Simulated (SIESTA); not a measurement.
Runs of SIESTA 5.4.2 on ThSb. Symmetry: Fm-3m, No. 225, cubic system. Conventional cell: a = 6.318 Å, b = 6.318 Å, c = 6.318 Å, α = 90.00°, β = 90.00°, γ = 90.00°. Th (site symmetry m-3m) is surrounded by 6 Sb at 3.16 Å. Sb (site symmetry m-3m) has 6 Th at 3.16 Å as nearest neighbours. 

```tsv
task	level	potentials or basis	spin	cell	k mesh	optimiser	force tolerance	gap on the mesh (eV)	pressure (GPa)	relaxed volume (Å³/atom)
relaxation of cell and atoms	PW91	PseudoDojo 0.4 standard with unnamed-code NC actinides (PBE files, fully relativistic), TZP (energy shift 0.003 Ry; two zetas on semicore shells)	non-collinear, ferromagnetic start, SOC	relaxed	5 × 5 × 5	Broyden	0.02 eV/Å	none	-0.1	32.42
relaxation of cell and atoms	PBEsol	PseudoDojo 0.4 standard with unnamed-code NC actinides (PBE and PBEsol files), DZP (energy shift 0.003 Ry; two zetas on semicore shells)	off	relaxed	5 × 5 × 5	CG	0.01 eV/Å	none	0.0	(b)
relaxation of cell and atoms	PBE	PseudoDojo 0.4 standard with unnamed-code NC actinides (PBE files), DZDP (energy shift 0.003 Ry; two zetas on semicore shells)	off	relaxed	5 × 5 × 5	Broyden	0.02 eV/Å	none	0.0	34.18
single point	PBE	PseudoDojo 0.4 standard with unnamed-code NC actinides (PBE files), DZP (energy shift 0.003 Ry; two zetas on semicore shells)	off	as given	7 × 7 × 7	-	-	none	(a)	-
relaxation of cell and atoms	PBE	PseudoDojo 0.4 standard with unnamed-code NC actinides (PBE files), TZDP (energy shift 0.003 Ry; two zetas on semicore shells)	off	relaxed	5 × 5 × 5	Broyden	0.02 eV/Å	none	0.1	33.20
```

Alike in all rows: smearing fermi-dirac 0.05 eV; grid cutoff 800 Ry; energy shift 0.003 Ry.

**Question.** Fill in the values left out.

**Answer.** (a) 7.0; (b) 32.98.

Caveats: short orbitals over semicore shells can move pressures by several GPa; the valence orbitals were made in a potential fitted to the semicore shell under them, which widens gaps by tenths of an eV or more; the basis of atomic orbitals isn't converged, which shifts pressures, moduli and gaps; spin-orbit coupling is left out, which moves the levels of the heavy elements (some runs); the potentials were made for another functional, which shifts forces and pressure (some runs).

A k mesh can miss the band edges, and rows without SOC leave out spin-orbit coupling on Sb, Th.

A gap of «none» marks a metal or a gap under the smearing width.

Wall-clock times with 2 atoms in the input: PBE single point, 98 s; PBEsol cell relaxation, 4.3 min; PBE cell relaxation (2 runs), 5.4 to 8.1 min each; PW91 cell relaxation with spin-orbit coupling, 23 min. They ran on one thread of Arm Neoverse V1 or Arm Neoverse V2. Launch command of the longest: `siesta < ThSb.fdf > ThSb.out 2>&1`. Each time covers all that its run computed. The hosts were shared with other jobs.
